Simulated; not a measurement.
LuSb: convergence with k mesh

Input of the first run (k mesh 2 × 2 × 2); the others differ in this setting and in those tied to it:

Contents of input.yaml:

```yaml
crystal:
  lattice:
    - [0.0, 3.0393308489, 3.0393308489]
    - [3.0393308489, 0.0, 3.0393308489]
    - [3.0393308489, 3.0393308489, 0.0]
  atoms:
    - { symbol: Lu, position: [0.0, 0.0, 0.0] }
    - { symbol: Sb, position: [0.5, 0.5, 0.5] }
hamiltonian:
  xc: pbe
  pseudopotentials: { kind: paw }
kpoints:
  mp_grid: { grid: [2, 2, 2] }
scf:
  occupations: { method: fermi_dirac, width: 0.05 }
output:
  forces: true
  stress: true
  eigenvalues: true
```

Potentials or basis: built-in PAW.

The run is started by

```sh
$ dft run input.yaml --threads 2 --pin off --max-ram 5632MiB --backend cpu --events-out ev --progress --plain --runs-dir out
```

The cell is a database's computed one.

Hardware: 2 threads of Arm Neoverse V1, on a shared host.

| k mesh | energy less the tightest run, at zero smearing (meV/atom) | pressure (GPa) | SCF cycles | CPU time (s) | peak memory (GiB) |
| --- | --- | --- | --- | --- | --- |
| 2 × 2 × 2 | 545.17 | -0.91 | 7 | 0.82 | 0.3 |
| 3 × 3 × 3 | 118.82 | 0.53 | 6 | 0.84 | 0.3 |
| 4 × 4 × 4 | 22.68 | 0.54 | 6 | 1.1 | 0.3 |
| 6 × 6 × 6 | 5.69 | 0.53 | 6 | 1.7 | 0.32 |
| 7 × 7 × 7 | 2.72 | 0.51 | 6 | 1.9 | 0.33 |
| 9 × 9 × 9 | 1.45 | 0.43 | 9 | 3.8 | 0.36 |
| 10 × 10 × 10 | 0.78 | 0.39 | 8 | 4.5 | 0.37 |
| 12 × 12 × 12 | 0.00 | 0.44 | 7 | 6.2 | 0.38 |

Against the tightest run, the energy stays within 1 meV/atom from 10 × 10 × 10 on; the pressure stays within 0.1 GPa from 6 × 6 × 6 on. Meshes of other sizes hit other points, so gaps and Fermi surfaces needn't settle smoothly. The tightest run that finished is the yardstick and may itself not be fully converged.

The run has no spin-orbit coupling, so splittings on Lu, Sb are missing.
